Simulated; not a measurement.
VAgO3: checking a database structure before trusting its electric field gradients

The cell is a Materials Project structure (computed, not necessarily an observed phase), taken as it stands.

```cif
data_VAgO3
_symmetry_space_group_name_H-M 'C2/c'
_symmetry_Int_Tables_number 15
_cell_length_a 10.7398
_cell_length_b 9.9078
_cell_length_c 5.8029
_cell_angle_alpha 90.000
_cell_angle_beta 111.308
_cell_angle_gamma 90.000
loop_
_atom_site_label
_atom_site_type_symbol
_atom_site_symmetry_multiplicity
_atom_site_Wyckoff_symbol
_atom_site_fract_x
_atom_site_fract_y
_atom_site_fract_z
V V 8 f 0.8180 0.9164 0.7663
Ag5 Ag 4 e 0.5000 0.7627 0.7500
Ag7 Ag 4 e 0.5000 0.0848 0.7500
O9 O 8 f 0.8712 0.0339 0.0202
O13 O 8 f 0.3713 0.2596 0.8603
O17 O 8 f 0.6505 0.0808 0.1535
```

One atom of each set is listed; the run and its k-mesh use a cell of 20 atoms with edges of 7.31, 7.31, 5.80 Å.

Level of theory: DFT, PBE, plane waves and PAW, scalar-relativistic, 420 eV cutoff, Γ-centred 3×3×4 k-points, Fermi–Dirac smearing 0.02 eV.

**Question.** Do the atoms and the cell lie near the calculated equilibrium?

**Answer.** Nearly. The largest force is 0.13 eV/Å, on atom 17 (O: 1 V at 1.68 Å; also 3 Ag at 2.31–2.51 Å), and the pressure is 2.6 GPa.

Run time: the run behind this (20 atoms in its input) took 57 s (wall time) on one thread of Arm Neoverse V1. Launch command: `dft run input.yaml --threads 1 --pin off --max-ram 2560MiB --backend cpu --events-out ev --progress --plain --runs-dir out`. The host was shared with other jobs. The program was a development build.
